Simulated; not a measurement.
**CrWN2 under changes of volume**

One of the cells (9.418 Å³/atom); the others are scaled copies at fixed shape and fractional positions:

```
W Cr N
1.0
     1.42846    0.82472    5.32955
    -1.42846    0.82472    5.32955
     0.00000   -1.64944    5.32955
W Cr N
1 1 2
Direct
  0.00161 0.00161 0.00161
  0.16791 0.16791 0.16791
  0.75263 0.75263 0.75263
  0.58305 0.58305 0.58305
```

The cell comes from a database or a generator and needn't be the stable form of this composition.

* Program: an electronic-structure code
* Functional: r2SCAN
* Potentials or basis: built-in PAW
* Cutoff: 500 eV (not typed: the program's choice for these potentials)
* k mesh: 11 × 11 × 11
* Occupations: fermi-dirac, width 0.05 eV
* Spin: collinear spin, ferromagnetic start
* Starting moments: [0.0, 3.0, 0.0, 0.0] μB

| volume (Å³/atom) | energy over the lowest point (meV/atom) | pressure (GPa) | moment (μB per cell) | largest force (eV/Å) |
| --- | --- | --- | --- | --- |
| 8.853 | 64.77 | 30.5 | 2.54 | 0.847 |
| 9.041 | 34.50 | 21.3 | 2.61 | 0.814 |
| 9.230 | 14.41 | 13.1 | 2.69 | 0.788 |
| 9.418 | 3.23 | 6.0 | 2.79 | 0.766 |
| 9.606 | 0.00 | -0.4 | 2.90 | 0.743 |
| 9.795 | ? | ? | ? | ? |
| 9.983 | 13.93 | -10.9 | 3.13 | 0.709 |

**Question.** What does the run at 9.795 Å³/atom give?

**Answer.** Energy over the lowest point 3.86 meV/atom; pressure -6.0 GPa; moment 3.01 μB per cell; largest force 0.721 eV/Å.

Worked out: A Birch-Murnaghan fit of order 3 (a polynomial in V^(-2/3)) to the other rows has its minimum at 9.59 Å³/atom with B0 = V·E''(V) = 307 GPa and B' = 5.2 at fixed shape and positions, which overstates the stiffness. It gives 3.87 meV/atom at 9.795 Å³/atom, against the run's 3.86, and -dE/dV = -6.0 GPa, against -6.0. A parabola through the other rows of the moment, of slope 0.633 μB per Å³/atom there, gives 3.01 μB, against the run's 3.01.

Energies are extrapolated to zero smearing.

Caveats: the magnetic or orbital state may not be the lowest; a cell with one magnetic atom can't hold antiferromagnetic order, which such compounds often take; the PAW data sets come from PBE, with cores solved anew for the run's functional, which leaves a small shift of forces and pressure.

Time and hardware: 7 timed runs behind this (r2SCAN single point; inputs of 4 atoms) took 58 to 70 s of wall time each (median 67 s), on 2 threads of AMD EPYC 7R43 (Zen 3). Launch command: `dft run input.yaml --threads 2 --pin off --max-ram 5632MiB --backend cpu --events-out ev --progress --plain --runs-dir out`. The hosts were shared with other jobs. The program was a development build.
